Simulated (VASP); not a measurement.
# AgI (Fm-3m) in VASP: notebook

One crystal, AgI, is run at these levels: PBEsol; tasks: single point.

Everything below comes from runs of VASP 6.6.1. Logs are shortened: lines on timing, memory, paths and dates and some standing lists are left out, and cuts for length are marked.

### 1 Starting point

Symmetry: Fm-3m, No. 225, cubic system. Conventional cell: a = 5.857 Å, b = 5.857 Å, c = 5.857 Å, α = 90.00°, β = 90.00°, γ = 90.00°. Ag (site symmetry m-3m) has 6 I at 2.93 Å as nearest neighbours. I (site symmetry m-3m) has 6 Ag at 2.93 Å as nearest neighbours.

Measurements of this composition are mostly on another form, of space group No. 229.

### 2 Single point, PBEsol

Input file INCAR:

```
SYSTEM = AgI
ALGO = Fast
EDIFF = 1E-7
ENCUT = 520
GGA = PS
ISIF = 2
ISMEAR = 0
LASPH = .True.
LCHARG = .True.
LELF = .True.
LREAL = .False.
LVHAR = .True.
LWAVE = .False.
NBANDS = 16
NELM = 60
PREC = Accurate
SIGMA = 0.01
```

Input file KPOINTS:

```
k-points
0
Gamma
  6 6 6
  0 0 0
```

Input file POSCAR:

```
AgI
1.0
    0.0000000000      2.9285000000      2.9285000000
    2.9285000000      0.0000000000      2.9285000000
    2.9285000000      2.9285000000      0.0000000000
Ag I
1 1
Direct
    0.5000000000      0.5000000000      0.5000000000
    0.0000000000      0.0000000000      0.0000000000
```

Potentials or basis: VASP PAW PBE potentials, release 64 (Ag, I).

Command:

```
cat potpaw_PBE.64/Ag/POTCAR potpaw_PBE.64/I/POTCAR > POTCAR
mpirun -np 1 vasp_std > vasp.out
```

OUTCAR:

```text
SYSTEM = AgI
   EDIFF = 1E-7
   ENCUT = 520
   GGA = PS
   ISIF = 2
   ISMEAR = 0
   LASPH = .True.
   LREAL = .False.
   NELM = 60
   PREC = Accurate

 ion  position               nearest neighbor table
   1  0.500  0.500  0.500-   2 2.93   2 2.93   2 2.93   2 2.93   2 2.93   2 2.93
   2  0.000  0.000  0.000-   1 2.93   1 2.93   1 2.93   1 2.93   1 2.93   1 2.93

  LATTYP: Found a face centered cubic cell.
 ALAT       =     5.8570000000

  Lattice vectors:

 A1 = (   0.0000000000,   2.9285000000,   2.9285000000)
 A2 = (   2.9285000000,   0.0000000000,   2.9285000000)
 A3 = (   2.9285000000,   2.9285000000,   0.0000000000)

Analysis of symmetry for initial positions (statically):
=====================================================================
 Subroutine PRICEL returns:
 Original cell was already a primitive cell.

 Routine SETGRP: Setting up the symmetry group for a
 face centered cubic supercell.

 Subroutine GETGRP returns: Found 48 space group operations
 (whereof 48 operations were pure point group operations)
 out of a pool of 48 trial point group operations.

The static configuration has the point symmetry O_h .

Analysis of symmetry for dynamics (positions and initial velocities):
=====================================================================
 Subroutine PRICEL returns:
 Original cell was already a primitive cell.

 Routine SETGRP: Setting up the symmetry group for a
 face centered cubic supercell.

 Subroutine GETGRP returns: Found 48 space group operations
 (whereof 48 operations were pure point group operations)
 out of a pool of 48 trial point group operations.

The dynamic configuration has the point symmetry O_h .

 Subroutine INISYM returns: Found 48 space group operations
 (whereof 48 operations are pure point group operations),
 and found     1 'primitive' translations

----------------------------------------------------------------------------------------

                                     Primitive cell

  volume of cell :      50.2303

  direct lattice vectors                    reciprocal lattice vectors
     0.000000000  2.928500000  2.928500000    -0.170735872  0.170735872  0.170735872
     2.928500000  0.000000000  2.928500000     0.170735872 -0.170735872  0.170735872
     2.928500000  2.928500000  0.000000000     0.170735872  0.170735872 -0.170735872

  length of vectors
     4.141524417  4.141524417  4.141524417     0.295723204  0.295723204  0.295723204

  position of ions in fractional coordinates (direct lattice)
     0.500000000  0.500000000  0.500000000
     0.000000000  0.000000000  0.000000000

  ion indices of the primitive-cell ions
   primitive index   ion index
                 1           1
                 2           2

----------------------------------------------------------------------------------------

 KPOINTS: k-points

Automatic generation of k-mesh.
 Grid dimensions read from file:
 generate k-points for:    6    6    6

 Generating k-lattice:

  Cartesian coordinates                     Fractional coordinates (reciprocal lattice)
    -0.028455979  0.028455979  0.028455979     0.166666667  0.000000000  0.000000000
     0.028455979 -0.028455979  0.028455979     0.000000000  0.166666667  0.000000000
     0.028455979  0.028455979 -0.028455979     0.000000000  0.000000000  0.166666667

  Length of vectors
     0.049287201  0.049287201  0.049287201

  Shift w.r.t. Gamma in fractional coordinates (k-lattice)
     0.000000000  0.000000000  0.000000000

 Subroutine IBZKPT returns following result:
 ===========================================

 Found     16 irreducible k-points:

 Following reciprocal coordinates:
            Coordinates               Weight
  0.000000  0.000000  0.000000      1.000000
  0.166667  0.000000  0.000000      8.000000
  0.333333  0.000000  0.000000      8.000000
  0.500000  0.000000  0.000000      4.000000
  0.166667  0.166667  0.000000      6.000000
  0.333333  0.166667  0.000000     24.000000
[... 8 lines left out ...]
 -0.333333  0.333333  0.166667     24.000000
 -0.333333  0.500000  0.166667     12.000000
   k-points           NKPTS =     16   k-points in BZ     NKDIM =     16   number of bands    NBANDS=     16
   number of dos      NEDOS =    301   number of ions     NIONS =      2
   total plane-waves  NPLWV =  32768
   dimension x,y,z NGX =    32 NGY =   32 NGZ =   32
   dimension x,y,z NGXF=    64 NGYF=   64 NGZF=   64
   ions per type =               1   1
   NGX,Y,Z   is equivalent  to a cutoff of  12.85, 12.85, 12.85 a.u.
   NGXF,Y,Z  is equivalent  to a cutoff of  25.69, 25.69, 25.69 a.u.
 SYSTEM =  AgI
   PREC   = accura    normal or accurate (medium, high low for compatibility)
   ISTART =      0    job   : 0-new  1-cont  2-samecut
   ICHARG =      2    charge: 1-file 2-atom 10-const
   ISPIN  =      1    spin polarized calculation?
   LNONCOLLINEAR =      F non collinear calculations
   LSORBIT =      F    spin-orbit coupling
   LASPH  =      T    aspherical Exc in radial PAW
   ENCUT  =  520.0 eV  38.22 Ry    6.18 a.u.   7.70  7.70  7.70*2*pi/ulx,y,z
   NELM   =     60;   NELMIN=  2; NELMDL= -5     # of ELM steps
   EDIFF  = 0.1E-06   stopping-criterion for ELM
   LREAL  =      F    real-space projection
   EDIFFG = 0.1E-05   stopping-criterion for IOM
   NSW    =      0    number of steps for IOM
   IBRION =     -1    ionic relax: 0-MD 1-quasi-New 2-CG
   NFREE  =      0    steps in history (QN), initial steepest desc. (CG)
   ISIF   =      2    stress and relaxation
   ISYM   =      2    0-nonsym 1-usesym 2-fastsym
   POTIM  = 0.5000    time-step for ionic-motion
   TEBEG  =    0.0;   TEEND  =   0.0 temperature during run
   PSTRESS=    0.0 pullay stress
   NELECT =      18.0000    total number of electrons
   NUPDOWN=      -1.0000    fix difference up-down
   EMIN   =  10.00;   EMAX   =-10.00  energy-range for DOS
   EFERMI =   0.00;   METHOD = LEGACY
   ISMEAR =     0;   SIGMA  =   0.01  broadening in eV -4-tet -1-fermi 0-gaus
   EFERMI_NEDOS =   21; number of points for ismear=-14 and -15
   IALGO  =     68    algorithm
   IMIX   =      4    mixing-type and parameters
     AMIX     =   0.40;   BMIX     =  1.00
     AMIX_MAG =   1.60;   BMIX_MAG =  1.00
  volume/ion in A,a.u.               =      25.12       169.49
[... 50 lines left out ...]
      2       2.2912      2.00000
      3       2.2912      2.00000
      4       2.3617      2.00000
      5       2.7748      2.00000
      6       2.7748      2.00000
[... 8 lines left out ...]
     15      15.4581      0.00000
     16      15.4581      0.00000

 k-point     3 :       0.3333    0.0000    0.0000
  band No.  band energies     occupation
      1      -6.7359      2.00000
      2       1.0287      2.00000
      3       1.7780      2.00000
      4       1.7780      2.00000
      5       2.9252      2.00000
      6       2.9252      2.00000
[... 8 lines left out ...]
     15      16.6290      0.00000
     16      16.6290      0.00000

 k-point     4 :       0.5000    0.0000    0.0000
  band No.  band energies     occupation
      1      -6.4857      2.00000
      2       0.3338      2.00000
      3       1.5770      2.00000
      4       1.5770      2.00000
      5       3.0040      2.00000
      6       3.0040      2.00000
[... 8 lines left out ...]
     15      17.9735      0.00000
     16      17.9735      0.00000

 k-point     5 :       0.1667    0.1667    0.0000
  band No.  band energies     occupation
      1      -7.1065      2.00000
      2       1.8041      2.00000
      3       2.6356      2.00000
      4       2.6561      2.00000
      5       2.6561      2.00000
      6       2.6999      2.00000
[... 8 lines left out ...]
     15      17.6631      0.00000
     16      17.7083      0.00000

 k-point     6 :       0.3333    0.1667    0.0000
  band No.  band energies     occupation
      1      -6.7834      2.00000
      2       1.2256      2.00000
      3       2.1212      2.00000
      4       2.1858      2.00000
      5       2.7845      2.00000
      6       2.9336      2.00000
[... 8 lines left out ...]
     15      17.5096      0.00000
     16      17.7603      0.00000

 k-point     7 :       0.5000    0.1667    0.0000
  band No.  band energies     occupation
      1      -6.4750      2.00000
      2       0.6975      2.00000
      3       1.6280      2.00000
      4       1.7419      2.00000
      5       2.9406      2.00000
      6       3.0256      2.00000
[... 8 lines left out ...]
     15      18.2016      0.00000
     16      18.6373      0.00000

 k-point     8 :      -0.3333    0.1667    0.0000
  band No.  band energies     occupation
      1      -6.5438      2.00000
      2       0.7818      2.00000
      3       1.6339      2.00000
      4       1.8521      2.00000
      5       2.9486      2.00000
      6       2.9956      2.00000
[... 8 lines left out ...]
     15      17.1837      0.00000
     16      18.6000      0.00000

 k-point     9 :      -0.1667    0.1667    0.0000
  band No.  band energies     occupation
      1      -6.9015      2.00000
      2       1.5263      2.00000
      3       1.8642      2.00000
      4       2.3334      2.00000
      5       2.8215      2.00000
      6       2.8993      2.00000
[... 8 lines left out ...]
     15      17.0990      0.00000
     16      17.4017      0.00000

 k-point    10 :       0.3333    0.3333    0.0000
  band No.  band energies     occupation
      1      -6.6442      2.00000
      2       1.1599      2.00000
      3       2.4936      2.00000
      4       2.7552      2.00000
      5       2.7552      2.00000
      6       2.7801      2.00000
[... 8 lines left out ...]
     15      18.7454      0.00000
     16      20.1486      0.00000

 k-point    11 :       0.5000    0.3333    0.0000
  band No.  band energies     occupation
      1      -6.4477      2.00000
      2       1.3275      2.00000
      3       2.0527      2.00000
      4       2.2335      2.00000
      5       2.8756      2.00000
      6       3.0708      2.00000
[... 8 lines left out ...]
     15      18.8178      0.00000
     16      20.3344      0.00000

 k-point    12 :      -0.3333    0.3333    0.0000
  band No.  band energies     occupation
      1      -6.3946      2.00000
      2       1.1385      2.00000
      3       1.7538      2.00000
      4       1.7844      2.00000
      5       2.9858      2.00000
      6       3.0286      2.00000
[... 8 lines left out ...]
     15      16.8036      0.00000
     16      20.4289      0.00000

 k-point    13 :       0.5000    0.5000    0.0000
  band No.  band energies     occupation
      1      -6.4312      2.00000
      2       1.5028      2.00000
      3       2.4236      2.00000
      4       2.8208      2.00000
      5       3.1207      2.00000
      6       3.1207      2.00000
[... 8 lines left out ...]
     15      19.7590      0.00000
     16      19.7686      0.00000

 k-point    14 :       0.5000    0.3333    0.1667
  band No.  band energies     occupation
      1      -6.5306      2.00000
      2       1.0564      2.00000
      3       1.8142      2.00000
      4       2.1172      2.00000
      5       2.9283      2.00000
      6       3.0241      2.00000
[... 8 lines left out ...]
     15      18.7788      0.00000
     16      19.4502      0.00000

 k-point    15 :      -0.3333    0.3333    0.1667
  band No.  band energies     occupation
      1      -6.3946      2.00000
      2       1.1300      2.00000
      3       1.7460      2.00000
      4       1.7765      2.00000
      5       3.0153      2.00000
      6       3.0389      2.00000
[... 8 lines left out ...]
     15      17.9334      0.00000
     16      19.6651      0.00000

 k-point    16 :      -0.3333    0.5000    0.1667
  band No.  band energies     occupation
      1      -6.3805      2.00000
      2       1.6437      2.00000
      3       1.7802      2.00000
      4       2.0680      2.00000
      5       3.1207      2.00000
      6       3.2848      2.00000
[... 8 lines left out ...]
     15      18.7614      0.00000
     16      19.7349      0.00000

------------------------ aborting loop because EDIFF is reached ----------------------------------------

  FORCE on cell =-STRESS in cart. coord.  units (eV):
  Direction    XX          YY          ZZ          XY          YZ          ZX
  --------------------------------------------------------------------------------------
  -------------------------------------------------------------------------------------
  Total        1.1466901      1.1466901      1.1466901      0.0000000      0.0000000     -0.0000000
  in kB       36.5755571     36.5755571     36.5755571      0.0000000      0.0000000     -0.0000000
  external PRESSURE =      36.5755571 kB  Pullay stress =       0.0000000 kB

 VOLUME and BASIS-vectors are now :
 -----------------------------------------------------------------------------
  energy-cutoff  :      520.00
  volume of cell :       50.23
      direct lattice vectors                 reciprocal lattice vectors
     0.000000000  2.928500000  2.928500000    -0.170735872  0.170735872  0.170735872
     2.928500000  0.000000000  2.928500000     0.170735872 -0.170735872  0.170735872
     2.928500000  2.928500000  0.000000000     0.170735872  0.170735872 -0.170735872

 POSITION                                       TOTAL-FORCE (eV/Angst)
 -----------------------------------------------------------------------------------
      2.92850      2.92850      2.92850        -0.000000     -0.000000     -0.000000
      0.00000      0.00000      0.00000         0.000000      0.000000      0.000000
 -----------------------------------------------------------------------------------
    total drift:                                0.000000     -0.000000      0.000000

  FREE ENERGIE OF THE ION-ELECTRON SYSTEM (eV)
  ---------------------------------------------------
  free  energy   TOTEN  =        -5.3108340617 eV

  energy  without entropy=       -5.3108340617  energy(sigma->0) =       -5.31083406
```

Run time: 14 s. Hardware: 1 thread of Intel Xeon Platinum 8375C at 2.90GHz (Ice Lake), shared host; peak memory 0.17 GiB.

What came out:

- Free energy: -5.3108 eV
- Pressure: 3.7 GPa
- Band gap on the k mesh: 0.18 eV, indirect (least direct gap 2.78 eV)

Levels at points of the mesh, in eV from the valence-band top:
| k point | band 7 | band 8 | band 9 | band 10 | band 11 | band 12 |
| --- | --- | --- | --- | --- | --- | --- |
| (0.00, 0.00, 0.00) | -1.73 | -1.73 | -1.73 | 1.05 | 7.96 | 7.96 |
| (0.50, 0.00, 0.00) | -3.16 | 0.00 | 0.00 | 2.82 | 4.89 | 4.89 |
| (0.50, 0.50, 0.00) | -3.13 | -3.12 | -3.12 | 0.18 | 5.13 | 9.82 |

Caveat: the PAW data sets were made with another functional, which shifts forces and pressure a little; spin-orbit coupling is left out, which moves the levels of the heavy elements. A k mesh can miss the band edges.

### 3 Single point, PBEsol

Input file INCAR:

```
SYSTEM = AgI
ALGO = Normal ; EDIFF = 1E-7
ENCUT = 520 ; GGA = PS
ISIF = 2 ; ISMEAR = 0
LASPH = .TRUE. ; LCHARG = .FALSE.
LREAL = .FALSE. ; LWAVE = .FALSE.
NBANDS = 16 ; NELM = 80
PREC = Accurate ; SIGMA = 0.01
```

Input file KPOINTS:

```
k-points
0
G
  6 6 6
  0 0 0
```

POSCAR: that of step 2 with these lines changed.

```diff
@@ -9,2 +9,2 @@
     0.5000000000      0.5000000000      0.5000000000
-    0.0000000000      0.0000000000      0.0000000000
+   -0.0170735872      0.0170735872      0.0170735872
```

Potentials or basis: VASP PAW PBE potentials, release 64 (Ag, I).

Command:

```
cat potpaw_PBE.64/Ag/POTCAR potpaw_PBE.64/I/POTCAR > POTCAR
mpirun -np 1 vasp_std > vasp.out
```

Run time: 20 s. Hardware: 1 thread of Intel Xeon Platinum 8375C at 2.90GHz (Ice Lake), shared host; peak memory 0.18 GiB.

The run converged. Its results:

```yaml
Free_energy: -5.3022 eV
Pressure: 3.8 GPa
Largest_force: 0.178 eV/Å
Band_gap_on_the_k_mesh: 0.20 eV, indirect (least direct gap 2.72 eV)
```

Forces on the atoms (eV/Å):
```
Ag   0.178  0.000  0.000
I   -0.178  0.000  0.000
```

Stress tensor (GPa, compression positive):
```
4.29 0.00 0.00
0.00 3.62 0.00
0.00 0.00 3.62
```

Levels at points of the mesh, in eV from the valence-band top:
| k point | band 5 | band 6 | band 7 | band 8 | band 9 | band 10 | band 11 | band 12 | band 13 | band 14 |
| --- | --- | --- | --- | --- | --- | --- | --- | --- | --- | --- |
| (0.00, 0.00, 0.00) | -3.87 | -3.84 | -1.69 | -1.69 | -1.66 | 1.06 | 7.92 | 7.93 | 7.93 | 8.65 |
| (0.50, 0.00, 0.00) | -3.55 | -3.55 | -3.15 | -0.01 | 0.00 | 2.85 | 4.91 | 4.93 | 6.57 | 10.60 |
| (0.50, 0.50, 0.00) | -3.44 | -3.43 | -3.14 | -3.05 | -3.01 | 0.20 | 5.11 | 9.84 | 10.36 | 10.39 |
| (0.00, 0.50, 0.50) | -3.44 | -3.44 | -3.13 | -3.10 | -3.10 | 0.21 | 5.14 | 9.86 | 10.36 | 10.36 |

Caveat: the PAW data sets were made with another functional, which shifts forces and pressure a little; spin-orbit coupling is left out, which moves the levels of the heavy elements.

### 4 Single point, PBEsol

Input file INCAR:

```
PREC = Accurate ; ENCUT = 520
EDIFF = 1E-6 ; ISMEAR = 0
SIGMA = 0.01 ; LREAL = False
LASPH = True ; NELM = 60
ALGO = Normal ; ISIF = 2
LWAVE = False ; LCHARG = False
GGA = PS ; NBANDS = 16
```

Input file KPOINTS:

```
regular mesh
0
Gamma
  6 6 6
```

POSCAR: that of step 3 with these lines changed.

```diff
@@ -9,2 +9,2 @@
     0.5000000000      0.5000000000      0.5000000000
-   -0.0170735872      0.0170735872      0.0170735872
+   -0.0085367936      0.0085367936      0.0085367936
```

Command:

```
cat potpaw_PBE.64/Ag/POTCAR potpaw_PBE.64/I/POTCAR > POTCAR
mpirun -np 1 vasp_std > vasp.out
```

Run time: 20 s. Hardware: 1 thread of Intel Xeon Platinum 8375C at 2.90GHz (Ice Lake), shared host; peak memory 0.18 GiB.

Results (log left out):

* Free energy: -5.3087 eV
* Pressure: 3.7 GPa
* Largest force: 0.084 eV/Å
* Band gap on the k mesh: 0.19 eV, indirect (least direct gap 2.76 eV)

Forces in eV/Å, atoms in the order of the input:
```
Ag   0.084  0.000  0.000
I   -0.084  0.000  0.000
```

Stress tensor (GPa, compression positive):
```
3.83 0.00 0.00
0.00 3.66 0.00
0.00 0.00 3.66
```

Levels at points of the mesh, in eV from the valence-band top:
```csv
k point,band 7,band 8,band 9,band 10,band 11,band 12
"(0.00, 0.00, 0.00)",-1.72,-1.72,-1.71,1.05,7.95,7.95
"(0.50, 0.00, 0.00)",-3.16,0.00,0.00,2.83,4.90,4.90
"(0.50, 0.50, 0.00)",-3.14,-3.10,-3.08,0.19,5.12,9.83
"(0.00, 0.50, 0.50)",-3.13,-3.11,-3.11,0.19,5.13,9.83
```

Caveat: the PAW data sets were made with another functional, which shifts forces and pressure a little; spin-orbit coupling is left out, which moves the levels of the heavy elements.

### 5 Single point, PBEsol

Input file INCAR:

```
ALGO = Normal
EDIFF = 1E-6
ENCUT = 520
GGA = PS
ISIF = 2
ISMEAR = 0
LASPH = True
LCHARG = True
LELF = True
LREAL = False
LVHAR = True
LWAVE = False
NBANDS = 16
NELM = 80
PREC = Accurate
SIGMA = 0.01
```

Input file KPOINTS:

```
k-points
0
Gamma
  6 6 6
```

POSCAR: that of step 4 with these lines changed.

```diff
@@ -9,2 +9,2 @@
     0.5000000000      0.5000000000      0.5000000000
-   -0.0085367936      0.0085367936      0.0085367936
+    0.0170735872     -0.0170735872     -0.0170735872
```

Command:

```
cat potpaw_PBE.64/Ag/POTCAR potpaw_PBE.64/I/POTCAR > POTCAR
mpirun -np 1 vasp_std > vasp.out
```

Wall time 21 s (1 thread of Intel Xeon Platinum 8375C at 2.90GHz (Ice Lake), shared host); peak memory 0.18 GiB.

The run converged. Its results:

```yaml
Free_energy: -5.3022 eV
Pressure: 3.8 GPa
Largest_force: 0.178 eV/Å
Band_gap_on_the_k_mesh: 0.20 eV, indirect (least direct gap 2.72 eV)
```

Forces in eV/Å, atoms in the order of the input:
```
Ag  -0.178  0.000  0.000
I    0.178  0.000  0.000
```

Stress tensor (GPa, compression positive):
```
4.29 0.00 0.00
0.00 3.63 0.00
0.00 0.00 3.63
```

Levels at points of the mesh, in eV from the valence-band top:
```
           k point  band 5  band 6  band 7  band 8  band 9  band 10  band 11  band 12  band 13  band 14
(0.00, 0.00, 0.00)   -3.87   -3.84   -1.69   -1.69   -1.66     1.06     7.92     7.93     7.93     8.65
(0.50, 0.00, 0.00)   -3.55   -3.55   -3.15   -0.01    0.00     2.85     4.91     4.93     6.57    10.60
(0.50, 0.50, 0.00)   -3.44   -3.43   -3.14   -3.05   -3.01     0.20     5.11     9.84    10.36    10.39
(0.00, 0.50, 0.50)   -3.44   -3.44   -3.13   -3.10   -3.10     0.21     5.14     9.86    10.36    10.36
```

Caveat: the PAW data sets were made with another functional, which shifts forces and pressure a little; spin-orbit coupling is left out, which moves the levels of the heavy elements. A k mesh can miss the band edges.
